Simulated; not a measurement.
## How YTl stores the work of compression

These are results of DFT PBEsol, scalar-relativistic, plane waves, PAW, not measurements. Settings: 420 eV cutoff, 12×12×12 k-mesh, Gaussian smearing of 0.10 eV, no spin polarisation.

Reference structure (relaxed):

```
CELL_PARAMETERS angstrom
3.73583 0.00000 0.00000
0.00000 3.73583 0.00000
0.00000 0.00000 3.73583
ATOMIC_POSITIONS crystal
Y 0.50000 0.50000 0.50000
Tl 0.00000 0.00000 0.00000
```

Cell and atoms were relaxed at each target pressure within the start's symmetry (Pm-3m), at zero temperature; other phases can be more stable under pressure. H = E + PV with P the target; E is the free energy at the smearing used, whose derivative the pressure is, per atom and counted from zero pressure.

Spin–orbit coupling is left out, which can shift energies with elements as heavy as these.

| P (GPa) | V (Å³/atom) | E − E0 (meV) | H − H0 (meV) |
| --- | --- | --- | --- |
| 0 | 26.069 | 0.0 | 0.0 |
| 2 | 25.292 | 4.7 | 320.4 |
| 5 | 24.333 | 25.2 | 784.6 |
| 10 | 23.117 | 81.2 | 1524.1 |
| 20 | 21.360 | 242.2 | 2908.5 |
| 40 | 19.113 | 650.8 | 5422.5 |

Q: Thermodynamics gives dH/dP = V along a relaxed path. Integrate V over P by the trapezoid rule and compare with the computed enthalpies.

A: With 1 eV/Å³ = 160.22 GPa, each step adds the mean volume times ΔP / 160.22:
| P (GPa) | ∫V dP (meV) | H − H0 (meV) | difference (meV) |
| --- | --- | --- | --- |
| 2 | 320.6 | 320.4 | 0.2 |
| 5 | 785.2 | 784.6 | 0.6 |
| 10 | 1525.6 | 1524.1 | 1.5 |
| 20 | 2913.6 | 2908.5 | 5.0 |
| 40 | 5439.7 | 5422.5 | 17.2 |

V(P) curves upward, so the trapezoid rule runs high; integrating a smooth curve through the same points (P as a polynomial of degree 4 in ln V) puts that excess at about 16.6 meV at 40 GPa, against the 17.2 meV found.

Q: At 40 GPa, how much of the enthalpy change is stored energy and how much is the PV term?

A: E rises by 651 meV/atom and PV is 40 × 19.113 / 160.22 = 4772 meV/atom, so PV makes 88 % of ΔH. So between rival structures at high pressure a small difference in volume can outweigh the difference in energy: 1 % of this volume is worth 47.7 meV/atom at this pressure.

Q: What bulk modulus do the lowest pressures give?

A: From the pressures that the runs reached, -2.01 GPa (26.994 Å³) and 1.99 GPa (25.292 Å³), B = −ΔP/Δln V = 4.00 / 0.0651 = 61 GPa, a mean over that range.

Time and hardware: 7 of the runs behind this (inputs of 2 atoms) took 10 to 18 s of wall time each (median 14 s), on one thread of Arm Neoverse V1 or Arm Neoverse V2. Of these: PBEsol cell relaxation, 18 s. Launch command: `dft run input.yaml --threads 1 --pin off --max-ram 2560MiB --backend cpu --events-out ev --progress --plain --runs-dir out`. The hosts were shared with other jobs. The program was a development build.
